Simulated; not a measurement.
Input file:

```yaml
crystal:
  lattice:
    - [2.967071654, 0.0, 0.0]
    - [-1.483535827, 2.5695594273, 0.0]
    - [0.0, 0.0, 10.9495611547]
  atoms:
    - { symbol: Si, position: [0.33333333, 0.66666667, 0.0] }
    - { symbol: Si, position: [0.66666667, 0.33333333, 0.0] }
basis:
  ecutwfc: 420
kpoints:
  mp_grid: { grid: [18, 18, 4] }
hamiltonian:
  xc: pbe
scf:
  occupations: { method: gaussian, width: 0.1 }
output:
  forces: true
  stress: true
  eigenvalues: true
```

It can be run as
```bash
dft run input.yaml --threads 1 --pin off --backend cpu --events-out ev --progress --plain --runs-dir out  # memory cap (--max-ram) not shown
```

The calculation used an electronic-structure code, DFT PBE, scalar-relativistic, plane waves, PAW.

Part of what the program printed, abridged (iterations and final results):

```
SCF iter   1: F=—  HF=-1257.804509 eV  |F-HF|=—  |Δ(HF+E_count)|=         —  Δρ=4.16e-3  dr2=1.58e-2  ethr=1.77e-3  ⟨swp⟩=8.8  Hψ=10252  notcnv=0
SCF iter   2: F=—  HF=-1257.809292 eV  |F-HF|=—  |Δ(HF+E_count)|=   4.78e-3  Δρ=1.10e-3  dr2=1.45e-3  ethr=1.97e-4  ⟨swp⟩=3.5  Hψ=2749  notcnv=0
SCF iter   3: F=—  HF=-1257.809440 eV  |F-HF|=—  |Δ(HF+E_count)|=   1.48e-4  Δρ=1.98e-4  dr2=2.83e-5  ethr=1.81e-5  ⟨swp⟩=2.4  Hψ=1601  notcnv=0
SCF iter   4: F=—  HF=-1257.809425 eV  |F-HF|=—  |Δ(HF+E_count)|=   1.46e-5  Δρ=3.25e-5  dr2=7.23e-7  ethr=3.53e-7  ⟨swp⟩=2.4  Hψ=1363  notcnv=0
SCF iter   5: F=-1257.809428 eV  HF=-1257.809428 eV  |F-HF|=4.01e-8  |Δ(HF+E_count)|=   2.47e-6  Δρ=3.68e-6  dr2=1.07e-8  ethr=9.03e-9  ⟨swp⟩=2.6  Hψ=1367  notcnv=0
SCF iter   6: F=-1257.809428 eV  HF=-1257.809428 eV  |F-HF|=2.54e-10  |Δ(HF+E_count)|=   4.21e-8  Δρ=4.22e-7  dr2=1.73e-10  ethr=1.33e-10  ⟨swp⟩=5.4  Hψ=5910  notcnv=0
SCF 1 converged in 6 iterations: F = -1257.809428 eV  dr2 = 1.73e-10
SCF converged after 6 iterations
Free energy (F): -1257.809428 eV
Harris-Foulkes:  -1257.809428 eV  (|F-HF|=2.54e-10)
Internal energy: -1257.806334 eV  (E = F + TS)
E sigma→0 (E₀):  -1257.807881 eV
Entropy (-TS):   -0.003094 eV (-1.547 meV/atom)
Fermi energy:    0.691371 eV
--- Per-component energies (eV) ---
  E_band       = -44.751896
  E_kinetic    = 109.229044
  E_local      = -960.536580  (includes V_loc(G=0)·N_el)
  E_nonlocal   = 76.021135
  E_hartree    = 423.114317
  E_xc         = -122.334258
  E_vxc        = -108.101756  (∫ρ·V_xc dr)
  E_paw        = -1029.383470  (= ΣΔE_a)
  E_vpaw       = -7.592599  (= ΣTr[D̂ρ^β])
  E_aug_tail   = 0.000015  (compensation charges beyond the density's cutoff)
  E_ewald      = 246.083464
  E_smearing   = -0.003094  (= −TS)
--- Forces (eV/Å), atoms counted from 1 ---
  atom   1  Si     0.00000000     0.00000000     0.00000000
  atom   2  Si     0.00000000     0.00000000     0.00000000
--- Stress (GPa, compression-positive) ---
      106.738586       0.000000       0.000000
        0.000000     106.738586       0.000000
        0.000000       0.000000      -0.000234
  P = ⅓ Tr σ = 71.1590 GPa (711.590 kbar)
--- Band table (eV; the first three rows and the last of 111) ---
  k-point 0: bands = ["-14.5625", "-5.3147", "0.9861", "0.9861", "2.3875", "4.5460", "4.5460", "4.8488"]
  k-point 1: bands = ["-14.5625", "-5.3147", "0.9860", "0.9860", "2.4234", "4.3270", "4.5459", "4.5459"]
  k-point 2: bands = ["-14.5625", "-5.3148", "0.9860", "0.9860", "2.4633", "4.0810", "4.5459", "4.5459"]
  k-point 110: bands = ["-8.1615", "-8.1615", "-6.8866", "0.5623", "0.5623", "3.7037", "8.0189", "9.1129"]
```

The run converged.

The PBE single point behind this (2 atoms in its input) needed 5.8 s of wall time on one thread (processor not recorded). The program was a development build.
